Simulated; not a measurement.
## Mechanical response of BaAlSiH (P3m1)

```xyz
4
Lattice="4.2996 0.0000 0.0000 -2.1498 3.7236 0.0000 0.0000 0.0000 5.0725" Properties=species:S:1:pos:R:3 pbc="T T T"
Ba    0.0000    0.0000    0.0243
Al    2.1498    1.2412    2.3792
Si    0.0000    2.4824    2.7614
H     2.1498    1.2412    0.6324
```

The conventional cell has a = 4.300 Å, b = 4.300 Å, c = 5.072 Å, α = 90.00°, β = 90.00°, γ = 120.00°. Around Ba (atom 1) lie 3 H at 2.56 Å. Al (atom 2) has 1 H at 1.75 Å as nearest neighbours. Si (atom 3) is surrounded by 3 Al at 2.51 Å. Around H (atom 4) lie 1 Al at 1.75 Å.

Level of theory, where no other is named: PBEsol, all-electron LAPW, scalar-relativistic. k mesh 6×6×4, strains of ±0.005, fixed occupations, basis error target 0.5 meV/atom. The cell was relaxed by PAW under this functional, which moved its volume by -5 % from the database entry's. The structure is one entry of a database and needn't be the stable phase.

The cell is trigonal and carries a residual pressure of -0.03 GPa at this level. Each strain component that symmetry leaves independent is applied at ±0.005, the ions relax wherever a strain frees them, and the stress (tension positive, GPa) is read. Shears are engineering strains, γ = 2ε.

| strain | size | σxx | σyy | σzz | σyz | σxz | σxy |
| --- | --- | --- | --- | --- | --- | --- | --- |
| xx | -0.005 | -0.6796 | -0.1603 | -0.0556 | -0.0843 | 0.0000 | 0.0000 |
| xx | +0.005 | 0.6785 | 0.1710 | 0.2168 | 0.0814 | 0.0000 | 0.0000 |
| zz | -0.005 | -0.1303 | -0.1303 | -0.2387 | 0.0000 | 0.0000 | 0.0000 |
| zz | +0.005 | 0.1429 | 0.1429 | 0.4022 | 0.0000 | 0.0000 | 0.0000 |
| yz | -0.005 | -0.0742 | 0.0900 | 0.0815 | -0.2222 | 0.0000 | 0.0000 |
| yz | +0.005 | 0.0914 | -0.0756 | 0.0815 | 0.2235 | 0.0000 | 0.0000 |

A central difference gives one constant, for example C11 ≈ (0.6785 − (-0.6796))/(0.01) = 135.8 GPa; the program then imposes the crystal's symmetry on the whole matrix.

What are the independent elastic constants?

C11 = 135.8, C12 = 33.1, C13 = 27.3, C14 = 16.6, C33 = 64.1, C44 = 44.6 GPa.

Is the crystal stable against homogeneous strain?

The least eigenvalue of the 6×6 matrix is 31.0 GPa, so yes.

What moduli does a random aggregate of grains have?

Voigt and Reuss bounds: B from 49.7 to 56.8 and G from 38.0 to 44.6 GPa; their means are B = 53.2 and G = 41.3 GPa. Then E = 9BG/(3B + G) = 98.4 GPa, ν = (3B − 2G)/(6B + 2G) = 0.192 and B/G = 1.29, on the brittle side of Pugh's 1.75 (a rule of thumb, made for metals; it doesn't predict ductility here).

With the density of 3.955 g/cm³, how fast does sound travel, and what Debye temperature follows?

| direction | slow (m/s) | middle (m/s) | fast (m/s) |
| --- | --- | --- | --- |
| x | 2802 | 4050 | 5860 |
| y | 3246 | 3603 | 5923 |
| z | 3357 | 3357 | 4026 |

The mean of v⁻³ over directions and branches gives v_m = 3489 m/s and θ_D = (ħ/k_B) v_m (6π²n)^(1/3) = 381 K, n being atoms per volume. Young's modulus spans 55 to 145 GPa over directions, and the universal anisotropy index is 1.02.

How far do the constants move if PAW replaces LAPW in the same cell?

```csv
constant,LAPW (GPa),PAW (GPa),difference
C11,135.8,136.1,0.3
C12,33.1,33.4,0.3
C13,27.3,27.4,0.1
C14,16.6,16.6,0.0
C33,64.1,64.1,0.0
C44,44.6,44.5,-0.1
```

How do the constants change if the ions are clamped to the homogeneous strain?

Clamped values, with the change against relaxed ions: C11 = 144.0 (+8.1), C12 = 25.2 (-7.9), C13 = 25.9 (-1.3), C14 = 19.2 (+2.7), C33 = 88.3 (+24.2), C44 = 46.0 (+1.4) GPa.

Keep in mind: constants at zero field, no piezoelectric stiffening; the frozen-core PAW files of the compared runs were fitted under PBE, their cores solved anew for this functional.

Timing: 3 timed runs behind this (PBEsol elastic-constant; inputs of 4 atoms) took 81 s to 12 min of wall time each, on 2 threads of Intel Xeon Platinum 8259CL (Skylake/Cascade Lake). Launch command: `dft run input.yaml --threads 2 --pin off --max-ram 5120MiB --backend cpu --events-out ev --progress --plain --runs-dir out`. The hosts were shared, and the program was a development build.
